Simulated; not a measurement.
# GdBi2BrO4: the cost of one run

Computed with an electronic-structure code (DFT r²SCAN, scalar-relativistic, plane waves, PAW, unless a step's input says otherwise).

2 further runs of the same task are left out: 2 set aside as unsound or not needed.

## (1) The system as given

Symmetry: P4/mmm, No. 123, tetragonal system. Conventional cell: a = 3.909 Å, b = 3.909 Å, c = 9.202 Å, α = 90.00°, β = 90.00°, γ = 90.00°. Around Gd (site symmetry 4/mmm) lie 8 O at 2.41 Å. Bi (site symmetry 4mm) is surrounded by 4 O at 2.25 Å. Br (site symmetry 4/mmm) has 8 Bi at 3.46 Å as nearest neighbours. O (site symmetry 2mm) has 2 Bi at 2.25 Å and 2 Gd at 2.41 Å as nearest neighbours.

Structure file:

```cif
data_structure
_symmetry_space_group_name_H-M 'P4/mmm'
_symmetry_Int_Tables_number 123
_cell_length_a 3.9087
_cell_length_b 3.9087
_cell_length_c 9.2025
_cell_angle_alpha 90.000
_cell_angle_beta 90.000
_cell_angle_gamma 90.000
_cell_volume 140.60
loop_
_atom_site_label
_atom_site_type_symbol
_atom_site_symmetry_multiplicity
_atom_site_Wyckoff_symbol
_atom_site_fract_x
_atom_site_fract_y
_atom_site_fract_z
_atom_site_occupancy
Gd1 Gd 1 a 0.00000 0.00000 0.00000 1
Bi1 Bi 2 h 0.50000 0.50000 0.72650 1
Br1 Br 1 b 0.00000 0.00000 0.50000 1
O1 O 4 i 0.50000 0.00000 0.84700 1
```

Starting moments: Gd 7.00 μB.

## (2) The first run (r²SCAN, 6×6×2 mesh)

The input, input.yaml:

```yaml
crystal:
  lattice:
    - [3.90874289, 0.0, 0.0]
    - [0.0, 3.90874289, 0.0]
    - [0.0, 0.0, 9.20247183]
  atoms:
    - { symbol: Gd, position: [0.0, 0.0, 0.0], spin: 7.0 }
    - { symbol: Bi, position: [0.5, 0.5, 0.7265] }
    - { symbol: Bi, position: [0.5, 0.5, 0.2735] }
    - { symbol: Br, position: [0.0, 0.0, 0.5] }
    - { symbol: O, position: [0.5, 0.0, 0.847] }
    - { symbol: O, position: [0.0, 0.5, 0.847] }
    - { symbol: O, position: [0.5, 0.0, 0.153] }
    - { symbol: O, position: [0.0, 0.5, 0.153] }
basis:
  ecutwfc: 500
kpoints:
  mp_grid: { grid: [6, 6, 2] }
hamiltonian:
  xc: r2scan
scf:
  occupations: { method: gaussian, width: 0.1 }
  lower_state_search: "off"
output:
  forces: true
  stress: true
  eigenvalues: true
  populations: true
  hubbard: { sites: [{ species: Gd, l: f }] }
magnetization:
  spin_polarized: true
```

Command:

```
$ dft run input.yaml --threads 8 --pin off --max-ram 14336MiB --backend cpu --events-out ev --progress --plain --runs-dir out
```

**Question.** How long does this run take on 8 threads of Arm Neoverse V1, shared host, and how much memory does it need?

About 20 s, with a peak of 1.2 GiB.
